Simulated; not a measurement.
## In: the effect of functional

Crystal: In.

```xyz
4
Lattice="3.3638 0.0000 0.0000 -1.6819 2.9132 0.0000 0.0000 0.0000 10.7997" Properties=species:S:1:pos:R:3 pbc="T T T"
In    1.6819    0.9711    8.0998
In    0.0000    0.0000    5.3999
In    0.0000    1.9421    2.6999
In    0.0000    0.0000    0.0000
```

This isn't the form of In at room conditions, which is tetragonal.

Alike in all runs:

| Item | Value |
| --- | --- |
| Program | unnamed code |
| Task | band structure |
| Potentials or basis | all-electron LAPW, scalar-relativistic |
| Basis error allowed | 0.002 eV/atom |
| k mesh | 9 × 9 × 3 |
| Occupations | fermi-dirac, width 0.05 eV |
| Spin | no spin polarisation |

```tsv
functional	cutoff	pressure (GPa)
PBEsol	155 eV (chosen from the basis error)	-1.3
LDA	156 eV (chosen from the basis error)	-2.9
r2SCAN	155 eV (chosen from the basis error)	?
```

Problem. What does the run with functional r2SCAN give?

Solution. Pressure -0.2 GPa.

Wall times with 4 atoms in the input: LDA band structure, 18 s; PBEsol band structure, 18 s; r2SCAN band structure, 21 s. They ran on 2 threads of Arm Neoverse V1. This isn't a like-for-like benchmark. The hosts were shared, and the program was a development build.
